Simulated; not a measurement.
**Sr₃B₂S₆: Field gradients at the nuclei**

The cell is a Materials Project structure (computed, not necessarily an observed phase), taken as it stands.

Space group C2/c (No. 15); a = 10.2495, b = 6.6493, c = 15.5149 Å, β = 102.24°.

| site | Wyckoff | site symmetry | x | y | z |
| --- | --- | --- | --- | --- | --- |
| Sr1 | 8f | 1 | 0.6627 | 0.0144 | 0.5868 |
| Sr5 | 4e | 2 | 0.5000 | 0.5204 | 0.7500 |
| B | 8f | 1 | 0.3614 | 0.1043 | 0.6352 |
| S11 | 8f | 1 | 0.4252 | 0.2981 | 0.5705 |
| S13 | 8f | 1 | 0.2784 | 0.8061 | 0.2200 |
| S17 | 8f | 1 | 0.3889 | 0.1570 | 0.1078 |

One atom of each set is listed; the run and its k-mesh use a cell of 22 atoms with edges of 6.11, 6.11, 15.51 Å.

All values are calculated (DFT, PBE, plane waves and PAW, scalar-relativistic, 420 eV cutoff, Γ-centred 5×5×2 k-points, Fermi–Dirac smearing 0.02 eV), not measured.

C_Q = eQV_zz/h, which is 24.18 MHz for Q = 1 b and V_zz = 10²¹ V/m²; η = (V_xx − V_yy)/V_zz.

87Sr: I = 9/2, Q = 305.0 mb; ¹¹B: I = 3/2, Q = 40.59 mb; ³³S: I = 3/2, Q = -69.40 mb. Quadrupole moments are those of Pyykkö's year-2017 table.

Question: Which values are expected at the nuclei?

Answer: 

```tsv
site	atoms	first shell	V_zz (10²¹ V/m²)	η	C_Q (MHz)
Sr1	4	8 S at 3.03–3.19 Å	-2.21	0.75	-16.3
Sr5	2	8 S at 3.10–3.20 Å	0.78	0.32	5.78
B	4	3 S at 1.81–1.84 Å	2.46	0.05	2.41
S11	4	1 B at 1.84 Å; also 4 Sr at 3.05–3.19 Å	7.39	0.93	-12.4
S13	4	1 B at 1.81 Å; also 4 Sr at 3.03–3.20 Å	-8.90	0.81	14.9
S17	4	1 B at 1.83 Å; also 4 Sr at 3.10–3.15 Å	8.01	0.95	-13.4
```

At B V_zz stands upright on the plane through its three neighbours (within 1°).

Without spin–orbit coupling (the program notes it for Sr) the gradients can shift by some per cent, and by up to a factor of two, as the program warns. Where η is near 1 the sign of V_zz means little.

The run took 86 s of wall time (86 s of CPU time) and 1 GiB at its peak, on 1 thread of Arm Neoverse V1 (aarch64; 8 cores open to the job, memory cap 2.5 GiB, no GPU), a shared host with a load of 0.4 a core.
